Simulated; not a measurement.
YHSe: strain energy, fitted

YHSe, P-6m2, a = 3.844 Å, c = 3.917 Å. The structure is a Materials Project entry; whether it is the stable form wasn't checked. The program: PBE, PAW, 420 eV, Γ-centred 9×9×8 mesh on 3 atoms, Gaussian smearing 0.02 eV; no spin polarisation. Series: uniaxial strain along a, with b, c and atoms relaxed; x is the strain in per cent. y is the free energy over the unstrained cell, V0 = 16.710 Å³/atom.

```tsv
x (%)	y (meV/atom)
-3.0	?
-2.0	3.27
-1.0	0.80
0.0	0.00
1.0	0.76
2.0	3.00
3.0	6.61
```

Problem. Fit y = c2 x² + c3 x³ to the other rows, turn c2 into a modulus, and predict the missing energy.

Solution. Least squares on the rows shown. y = 0.7840 x² − 0.01657 x³. In eV per unit strain² c2 is 7.840; this is Young's modulus along the axis (E = ½ Y V0 ε²): 2 × 7.840 × 160.2 / (16.710) = 150 GPa. At x = -3.0 the fit asked for gives 7.50 meV/atom. The run gave 7.51 meV/atom, so the fit is 0.01 meV/atom too low, a small miss on the scale of the series.

Time and hardware: 14 of the runs behind this (inputs of 3 atoms) took 6.3 to 99 s of wall time each (median 34 s), on one thread (processor not recorded). For example: PBE single point, 6.3 s; PBE cell relaxation (6 runs), 91 to 99 s each. Each time covers all that its run computed. The program was a development build.
